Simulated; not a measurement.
Sr₂CaTeO₆ (P2_1/c) from a database structure, relaxed with r2SCAN. The symmetry is P2_1/c (No. 14, monoclinic); conventional cell a = 5.795 Å, b = 5.857 Å, c = 10.037 Å, β = 125.0°, 13.95 Å³ an atom. Sr has 8 O at 2.53–2.91 Å; Ca has 6 O at 2.28–2.30 Å; Te has 6 O at 1.93 Å; O has 1 Te at 1.93 Å and 1 Ca at 2.28 Å and 2 Sr at 2.53–2.64 Å; O has 1 Te at 1.93 Å and 1 Ca at 2.30 Å and 3 Sr at 2.55–2.91 Å; O has 1 Te at 1.93 Å and 1 Ca at 2.28 Å and 3 Sr at 2.56–2.91 Å.

```
Sr Ca Te O
1.0
     5.79504    0.00000    0.00054
     0.00000    5.85717    0.00000
    -5.76374    0.00000    8.21737
Sr Ca Te O
4 2 2 12
Direct
  0.74200 0.53611 0.25015
  0.25800 0.03611 0.24985
  0.74200 0.96389 0.75015
  0.25800 0.46389 0.74985
  0.00000 0.00000 0.50000
  0.00000 0.50000 0.00000
  0.50000 0.00000 0.00000
  0.50000 0.50000 0.50000
  0.80419 0.52262 0.72773
  0.19581 0.02262 0.77227
  0.19581 0.47738 0.27227
  0.80419 0.97738 0.22773
  0.64492 0.76574 0.45653
  0.35508 0.26574 0.04347
  0.35508 0.23426 0.54347
  0.64492 0.73426 0.95653
  0.72700 0.19278 0.96216
  0.27300 0.69278 0.53784
  0.27300 0.80722 0.03784
  0.72700 0.30722 0.46216
```

4 runs of the program on this cell differ in the functional (and in the settings that go with it). Levels are in eV from each run's valence top; v1 is the last filled band, c1 the first empty one.

Run A, mean stress -0.9 GPa (compression positive):
```tsv
point	v5	v3	v1	c1	c2	c3
Γ	-0.55	-0.22	-0.09	6.13	6.63	8.89
Z	-0.39	-0.35	-0.06	7.24	7.24	9.21
D	-0.29	-0.28	-0.04	7.54	7.54	8.95
B	-0.37	-0.26	-0.10	6.76	6.76	8.98
```

Run B, mean stress 0.0 GPa (compression positive):
```tsv
point	v5	v3	v1	c1	c2	c3
Γ	-0.56	-0.20	-0.05	4.33	4.68	6.97
Z	-0.36	-0.33	-0.04	5.27	5.27	7.24
D	-0.27	-0.26	-0.02	5.55	5.55	7.02
B	-0.34	-0.23	-0.08	4.86	4.86	7.10
```

Run C, mean stress +4.4 GPa (compression positive):
```tsv
point	v5	v3	v1	c1	c2	c3
Γ	-0.56	-0.21	-0.06	3.67	4.04	6.34
Z	-0.36	-0.33	-0.04	4.61	4.61	6.56
D	-0.27	-0.26	-0.02	4.88	4.88	6.34
B	-0.34	-0.23	-0.08	4.20	4.20	6.43
```

Run D, mean stress -0.8 GPa (compression positive):
```tsv
point	v5	v3	v1	c1	c2	c3
Γ	-0.55	-0.22	-0.09	5.39	5.86	8.12
Z	-0.39	-0.35	-0.06	6.46	6.46	8.44
D	-0.28	-0.28	-0.04	6.76	6.76	8.19
B	-0.36	-0.25	-0.09	6.00	6.00	8.22
```

Q: Match the runs to PBE, r2SCAN, HSE06, PBE0.

A: A is PBE0, B is r2SCAN, C is PBE, D is HSE06. In order of the gap: PBE 3.67, r2SCAN 4.33, HSE06 5.39, PBE0 6.13 eV. The stress vanishes for r2SCAN, which relaxed the cell.

The values are computed, spin-unpolarised, and not measurements.

No spin-orbit coupling is included; it can move band edges with weight on the heavy atoms by tenths of an eV.

The stress of a hybrid is loosely converged in these runs.

The meshes of the hybrids are coarse, so their gaps aren't converged to the digits shown.

Wall-clock times with 20 atoms in the input: PBE relaxation, 12 s; r2SCAN single point, 16 s; r2SCAN relaxation, 28 s; PBE band structure, 34 s; HSE06 single point, 2.6 min; PBE0 single point, 2.9 min. They ran on one NVIDIA H100 GPU, with 2 threads of AMD EPYC 7R13 (Zen 3). The times give a sense of scale, and aren't a controlled comparison. The hosts were shared, and the program was a development build.
